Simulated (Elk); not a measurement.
KBr: levels along high-symmetry lines

```xyz
2
Lattice="0.0000 3.2945 3.2945 3.2945 0.0000 3.2945 3.2945 3.2945 0.0000" Properties=species:S:1:pos:R:3 pbc="T T T"
K     0.0000    0.0000    0.0000
Br    3.2945    3.2945    3.2945
```

Atoms are numbered in the order listed.

The cell is the one relaxed in the Materials Project (mp-23251), not relaxed further here; entries there can be hypothetical.

These are results of Elk 11.2.3 with local patches, DFT, PBE, all-electron APW+lo, Dirac cores, scalar-relativistic bands, not measurements.

Settings: a Γ-centred 7×7×7 k mesh, Fermi–Dirac smearing of 0.0272 eV, R·Kmax = 8 on the mean sphere radius, lmax = 10, no spin polarisation; local orbitals for empty d or f shells were added to the species files; no run of a second program bears this one out, and levels, gaps and moments can depend on Elk's basis and start.

Points in fractions of the reciprocal vectors of this cell: Γ (0, 0, 0), X (0.5, 0, 0.5), U (0.625, 0.25, 0.625), K (0.375, 0.375, 0.75), L (0.5, 0.5, 0.5), W (0.5, 0.25, 0.75). The path runs Γ–X–U–K–Γ–L–W–X. Energies are in eV from the top of the valence band; (×n) counts levels within 4 meV of each other, which need not be degenerate by symmetry.

(1) Metal or insulator at this level of theory?

(2) Tabulate bands 9 to 16, counted from the lowest band of the run, along the path.

(3) What is the character of the state at the top of the valence band on the path?

(4) What is the character of the state at the bottom of the conduction band on the path?

Answers

(1) An insulator or semiconductor: gap 4.47 eV, direct at Γ.

(2) 
| k (1/Å) | point | band 9 | band 10 | band 11 | band 12 | band 13 | band 14 | band 15 | band 16 |
| --- | --- | --- | --- | --- | --- | --- | --- | --- | --- |
| 0.00 | Γ | -11.23 | -11.23 | 0.00 | 0.00 | 0.00 | 4.47 | 7.63 | 7.63 |
| 0.09 |  | -11.23 | -11.22 | -0.05 | -0.01 | -0.01 | 4.55 | 7.56 | 7.68 |
| 0.18 |  | -11.23 | -11.19 | -0.19 | -0.03 | -0.03 | 4.77 | 7.38 | 7.86 |
| 0.27 |  | -11.23 | -11.17 | -0.37 | -0.07 | -0.07 | 5.09 | 7.13 | 8.13 |
| 0.36 |  | -11.24 | -11.15 | -0.54 | -0.11 | -0.11 | 5.46 | 6.87 | 8.51 |
| 0.45 |  | -11.24 | -11.14 | -0.68 | -0.15 | -0.15 | 5.84 | 6.61 | 8.83 |
| 0.54 |  | -11.25 | -11.16 | -0.77 | -0.19 | -0.19 | 6.23 | 6.38 | 8.96 |
| 0.64 |  | -11.26 | -11.19 | -0.82 | -0.23 | -0.23 | 6.19 | 6.59 | 9.10 |
| 0.73 |  | -11.26 | -11.24 | -0.83 | -0.26 | -0.26 | 6.04 | 6.90 | 9.22 |
| 0.82 |  | -11.26 | -11.26 | -0.82 | -0.27 | -0.27 | 5.94 | 7.12 | 9.32 |
| 0.91 |  | -11.26 | -11.26 | -0.81 | -0.28 | -0.28 | 5.89 | 7.23 | 9.37 |
| 0.95 | X | -11.26 | -11.26 | -0.81 | -0.29 | -0.29 | 5.88 | 7.24 | 9.38 |
| 1.00 |  | -11.26 | -11.26 | -0.81 | -0.29 | -0.29 | 5.90 | 7.25 | 9.39 |
| 1.08 |  | -11.26 | -11.24 | -0.80 | -0.35 | -0.29 | 6.00 | 7.39 | 9.31 |
| 1.16 |  | -11.26 | -11.21 | -0.77 | -0.45 | -0.31 | 6.20 | 7.64 | 9.00 |
| 1.25 |  | -11.26 | -11.17 | -0.72 | -0.58 | -0.32 | 6.47 | 8.00 | 8.66 |
| 1.29 | U | -11.25 | -11.15 | -0.70 | -0.64 | -0.33 | 6.61 | 8.20 | 8.50 |
| 1.34 |  | -11.25 | -11.15 | -0.69 | -0.65 | -0.34 | 6.67 | 8.25 | 8.43 |
| 1.43 |  | -11.26 | -11.13 | -0.73 | -0.62 | -0.37 | 6.87 | 8.08 | 8.40 |
| 1.52 |  | -11.27 | -11.12 | -0.75 | -0.57 | -0.41 | 7.14 | 7.72 | 8.45 |
| 1.61 |  | -11.27 | -11.12 | -0.76 | -0.56 | -0.43 | 7.28 | 7.56 | 8.47 |
| 1.69 |  | -11.26 | -11.12 | -0.74 | -0.59 | -0.39 | 6.99 | 7.91 | 8.43 |
| 1.78 |  | -11.26 | -11.14 | -0.71 | -0.64 | -0.35 | 6.76 | 8.22 | 8.38 |
| 1.87 | K | -11.25 | -11.15 | -0.70 | -0.64 | -0.33 | 6.61 | 8.20 | 8.50 |
| 1.97 |  | -11.25 | -11.11 | -0.77 | -0.63 | -0.35 | 6.93 | 8.16 | 8.55 |
| 2.06 |  | -11.24 | -11.08 | -0.87 | -0.55 | -0.35 | 7.15 | 7.86 | 8.60 |
| 2.15 |  | -11.24 | -11.06 | -0.92 | -0.46 | -0.34 | 7.10 | 7.62 | 8.71 |
| 2.24 |  | -11.23 | -11.06 | -0.91 | -0.37 | -0.31 | 6.81 | 7.44 | 8.85 |
| 2.33 |  | -11.23 | -11.07 | -0.84 | -0.29 | -0.27 | 6.41 | 7.33 | 8.54 |
| 2.43 |  | -11.23 | -11.09 | -0.72 | -0.22 | -0.20 | 5.97 | 7.29 | 8.27 |
| 2.52 |  | -11.23 | -11.12 | -0.55 | -0.16 | -0.13 | 5.53 | 7.32 | 8.04 |
| 2.61 |  | -11.23 | -11.16 | -0.36 | -0.10 | -0.08 | 5.13 | 7.39 | 7.86 |
| 2.70 |  | -11.23 | -11.19 | -0.18 | -0.05 | -0.03 | 4.79 | 7.50 | 7.73 |
| 2.79 |  | -11.23 | -11.22 | -0.05 | -0.01 | -0.01 | 4.55 | 7.59 | 7.65 |
| 2.89 | Γ | -11.23 | -11.23 | 0.00 | 0.00 | 0.00 | 4.47 | 7.63 | 7.63 |
| 2.97 |  | -11.23 | -11.22 | -0.04 | -0.01 | -0.01 | 4.54 | 7.60 | 7.66 |
| 3.06 |  | -11.23 | -11.20 | -0.16 | -0.04 | -0.04 | 4.75 | 7.55 | 7.76 |
| 3.15 |  | -11.23 | -11.17 | -0.33 | -0.08 | -0.08 | 5.07 | 7.49 | 7.92 |
| 3.23 |  | -11.23 | -11.13 | -0.53 | -0.13 | -0.13 | 5.44 | 7.48 | 8.13 |
| 3.32 |  | -11.23 | -11.09 | -0.72 | -0.19 | -0.19 | 5.82 | 7.54 | 8.40 |
| 3.41 |  | -11.23 | -11.05 | -0.89 | -0.24 | -0.24 | 6.14 | 7.68 | 8.71 |
| 3.49 |  | -11.23 | -11.02 | -1.03 | -0.29 | -0.29 | 6.39 | 7.90 | 9.05 |
| 3.58 |  | -11.23 | -10.99 | -1.13 | -0.32 | -0.32 | 6.54 | 8.12 | 9.40 |
| 3.67 |  | -11.23 | -10.98 | -1.18 | -0.33 | -0.33 | 6.61 | 8.25 | 9.71 |
| 3.71 | L | -11.23 | -10.98 | -1.18 | -0.34 | -0.34 | 6.62 | 8.27 | 9.77 |
| 3.76 |  | -11.23 | -10.98 | -1.18 | -0.34 | -0.34 | 6.63 | 8.26 | 9.75 |
| 3.85 |  | -11.24 | -11.00 | -1.14 | -0.36 | -0.34 | 6.71 | 8.19 | 9.63 |
| 3.94 |  | -11.24 | -11.02 | -1.08 | -0.40 | -0.34 | 6.84 | 8.06 | 9.32 |
| 4.03 |  | -11.25 | -11.06 | -0.99 | -0.45 | -0.36 | 7.00 | 7.88 | 9.00 |
| 4.12 |  | -11.26 | -11.09 | -0.88 | -0.51 | -0.38 | 7.16 | 7.70 | 8.71 |
| 4.21 |  | -11.27 | -11.11 | -0.77 | -0.55 | -0.42 | 7.30 | 7.54 | 8.49 |
| 4.30 |  | -11.29 | -11.13 | -0.66 | -0.58 | -0.48 | 7.38 | 7.45 | 8.35 |
| 4.39 | W | -11.29 | -11.13 | -0.59 | -0.59 | -0.54 | 7.41 | 7.41 | 8.30 |
| 4.47 |  | -11.28 | -11.14 | -0.66 | -0.52 | -0.51 | 6.95 | 7.91 | 8.18 |
| 4.56 |  | -11.28 | -11.17 | -0.72 | -0.47 | -0.44 | 6.56 | 7.92 | 8.41 |
| 4.65 |  | -11.27 | -11.21 | -0.76 | -0.40 | -0.37 | 6.24 | 7.63 | 8.88 |
| 4.73 |  | -11.27 | -11.24 | -0.79 | -0.33 | -0.32 | 6.01 | 7.39 | 9.28 |
| 4.82 |  | -11.26 | -11.26 | -0.81 | -0.29 | -0.29 | 5.90 | 7.26 | 9.39 |
| 4.86 | X | -11.26 | -11.26 | -0.81 | -0.29 | -0.29 | 5.88 | 7.24 | 9.38 |

(3) Br p 71 % inside the spheres, with 28 % between them (or in higher l).

(4) Br s 10 %, K s 8 % inside the spheres, with 83 % between them (or in higher l).

Run time: the Elk run behind this (2 atoms in its input) needed 84 s (wall time) on one thread of Arm Neoverse V1. Command: `OMP_NUM_THREADS=1 elk`. The host was shared, so the time is rough.
